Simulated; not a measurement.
## MnPt3: convergence with smearing width

Input of the first run (smearing width 0.3 eV); the others differ in this setting and in those tied to it:

The input input.yaml:

```yaml
crystal:
  lattice:
    - [3.9, 0.0, 0.0]
    - [0.0, 3.9, 0.0]
    - [0.0, 0.0, 3.9]
  atoms:
    - { symbol: Pt, position: [0.505081, 0.493453, 0.003496] }
    - { symbol: Pt, position: [0.503409, -0.014659, 0.503846] }
    - { symbol: Pt, position: [-0.005926, 0.501385, 0.507879] }
    - { symbol: Mn, position: [-0.000666, -0.005411, 0.012076], spin: 4.0 }
hamiltonian:
  xc: r2scan
  pseudopotentials: { kind: paw }
magnetization:
  spin_polarized: true
kpoints:
  mp_grid: { grid: [5, 5, 5] }
scf:
  occupations: { method: cold, width: 0.3 }
output:
  forces: true
  stress: true
  eigenvalues: true
```

Potentials or basis: built-in PAW.

Command:

```bash
$ dft run input.yaml --threads 2 --pin off --max-ram 5632MiB --backend cpu --events-out ev --progress --plain --runs-dir out
```

The cell isn't the ideal one: atoms moved at random, drawn with an rms of 0.05 Å.

Hardware: 2 threads of AMD EPYC 9R45 96-Core Processor (Zen 5) (shared host).

The values tried are 0.3 eV, 0.2 eV, 0.15 eV, 0.1 eV, 0.05 eV, 0.025 eV, 0.01 eV, 0.005 eV, loosest first. From which on does the largest force stay within 0.005 eV/Å of the tightest run that finished?

From 0.01 eV on.

```
smearing width  energy less the tightest run, at zero smearing (meV/atom)  pressure (GPa)  largest force (eV/Å)  absolute moment (μB)  SCF cycles  CPU time (s)  peak memory (GiB)
        0.3 eV                                                      -0.25            3.06                 0.796                  5.07          20            39               0.68
        0.2 eV                                                       1.41            3.19                 0.788                  5.14          20            40               0.68
       0.15 eV                                                       1.29            3.19                 0.780                  5.17          20            39               0.68
        0.1 eV                                                       0.76            3.20                 0.770                  5.16          19            39               0.69
       0.05 eV                                                       0.11            3.31                 0.758                  5.17          19            36               0.69
      0.025 eV                                                      -0.06            3.28                 0.769                  5.17          18            36               0.68
       0.01 eV                                                       0.00            3.23                 0.775                  5.17          18            38               0.68
      0.005 eV                                                       0.00            3.23                 0.775                  5.17          18            38               0.68
```

Against the tightest run, the energy stays within 1 meV/atom from 0.1 eV on; the pressure stays within 0.1 GPa from 0.2 eV on; the absolute moment stays within 0.02 μB from 0.15 eV on. Narrower smearing needs a denser k mesh, so at a fixed mesh the narrowest width isn't the most accurate. The tightest run that finished is the yardstick and may itself not be fully converged.

Caveat, for the tightest run too: the magnetic or orbital state may not be the lowest; the PAW data sets come from PBE, with cores solved anew for the run's functional, which leaves a small shift of forces and pressure. The run has no spin-orbit coupling, so splittings on Pt are missing.
